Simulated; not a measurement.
Set up this calculation, as the native input.

| Property | Result |
| --- | --- |
| Task | projected density of states |
| Functional | PBEsol |
| Potentials or basis | built-in PAW |
| Cutoff | 420 eV (not typed: the program's choice for these potentials) |
| k mesh | 6 × 6 × 6 |
| Occupations | fermi-dirac, width 0.05 eV |
| Spin | collinear spin, ferromagnetic start |
| Starting moments | [0.0, 0.0, 1.0, 1.0, 1.0, 0.0, 0.0] μB |

Crystal: Ni3Pb2S2 (Shandite).

```
Pb Ni S
1.0
     2.78800    1.60965    4.55278
    -2.78800    1.60965    4.55278
     0.00000   -3.21931    4.55278
Pb Ni S
2 3 2
Direct
  0.50000 0.50000 0.50000
  0.00000 0.00000 0.00000
  0.00000 0.50000 0.00000
  0.00000 0.00000 0.50000
  0.50000 0.00000 0.00000
  0.28500 0.28500 0.28500
  0.71500 0.71500 0.71500
```

These files were run (other wordings do the same):

input.yaml

```yaml
crystal:
  lattice:
    - [2.788, 1.6096525505, 4.5527849353]
    - [-2.788, 1.6096525505, 4.5527849353]
    - [0.0, -3.219305101, 4.5527849353]
  atoms:
    - { symbol: Pb, position: [0.5, 0.5, 0.5] }
    - { symbol: Pb, position: [0.0, 0.0, 0.0] }
    - { symbol: Ni, position: [0.0, 0.5, 0.0], spin: 1.0 }
    - { symbol: Ni, position: [0.0, 0.0, 0.5], spin: 1.0 }
    - { symbol: Ni, position: [0.5, 0.0, 0.0], spin: 1.0 }
    - { symbol: S, position: [0.285, 0.285, 0.285] }
    - { symbol: S, position: [0.715, 0.715, 0.715] }
hamiltonian:
  xc: pbesol
  pseudopotentials: { kind: paw }
magnetization:
  spin_polarized: true
kpoints:
  mp_grid: { grid: [6, 6, 6] }
scf:
  occupations: { method: fermi_dirac, width: 0.05 }
  n_extra_bands: 17
output:
  forces: true
  stress: true
  eigenvalues: true
  dos: { projected: true, de: 0.05, nscf_kmesh: { grid: [9, 9, 9] } }
  write_density: true
  write_potential: true
  elf: true
  volumetric_format: npy
```

Potentials or basis: built-in PAW.

Command:

```console
$ dft run input.yaml --threads 4 --pin off --max-ram 11264MiB --backend cpu --events-out ev --progress --plain --runs-dir out
```

Results of the run:

| Item | Value |
| --- | --- |
| Pressure | -6.0 GPa |
| Largest force | 2.051 eV/Å |
| Band gap on the k mesh | none (metal or under the smearing width) |
| Net moment | 0.00 μB per cell |
| Absolute moment | 0.00 μB per cell |
| Density of states at the Fermi level | 3.51 states/eV per cell |

Caveat: the PAW data sets come from PBE, with cores solved anew for the run's functional, which leaves a small shift of forces and pressure; forces of over 1 eV/Å show positions far from the minimum, so gaps and moduli don't describe the material at rest; the density of states is complete only up to the lowest level of the last band computed; the starting moments weren't kept.

Wall time 34 s on 4 threads of Arm Neoverse V1, on a shared host, peak memory 0.9 GiB.
